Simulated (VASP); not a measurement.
**In2Au: single point with PBE**

In2Au:

```
In Au
1.0
     0.00000    3.25100    3.25100
     3.25100    0.00000    3.25100
     3.25100    3.25100    0.00000
In Au
2 1
Direct
  0.25000 0.25000 0.25000
  0.75000 0.75000 0.75000
  0.00000 0.00000 0.00000
```

```json
{"Program": "VASP 6.6.1", "Task": "single point", "Functional": "PBE", "Potentials or basis": "VASP PAW PBE potentials, release 64 (In_d, Au)", "Cutoff": "520 eV", "k mesh": "10 × 10 × 10", "Occupations": "fermi-dirac, width 0.05 eV", "Spin": "no spin polarisation", "Dipole correction": "no", "Further INCAR settings": "ALGO = Fast; EDIFF = 1e-06; NBANDS = 26"}
```

```yaml
Pressure: 5.5 GPa
Band_gap_on_the_k_mesh: none (metal or under the smearing width)
```

Levels at points of the mesh, in eV from the Fermi level:
| k point | band 15 | band 16 | band 17 | band 18 | band 19 | band 20 | band 21 | band 22 | band 23 | band 24 |
| --- | --- | --- | --- | --- | --- | --- | --- | --- | --- | --- |
| (0.00, 0.00, 0.00) | -4.82 | -4.82 | 0.33 | 3.09 | 3.09 | 3.09 | 3.75 | 3.75 | 3.75 | 4.19 |
| (0.50, 0.00, 0.00) | -4.83 | -4.83 | -4.70 | 0.86 | 0.86 | 1.77 | 2.80 | 3.63 | 3.63 | 9.02 |
| (0.50, 0.50, 0.00) | -4.99 | -4.85 | -4.28 | -1.90 | -1.90 | -0.26 | 2.43 | 9.04 | 9.04 | 10.10 |

Wall time 71 s on 1 thread of Intel(R) Xeon(R) 6975P-C (Granite Rapids) (shared host), peak memory 0.24 GiB.

The run has no spin-orbit coupling, so splittings on Au are missing.
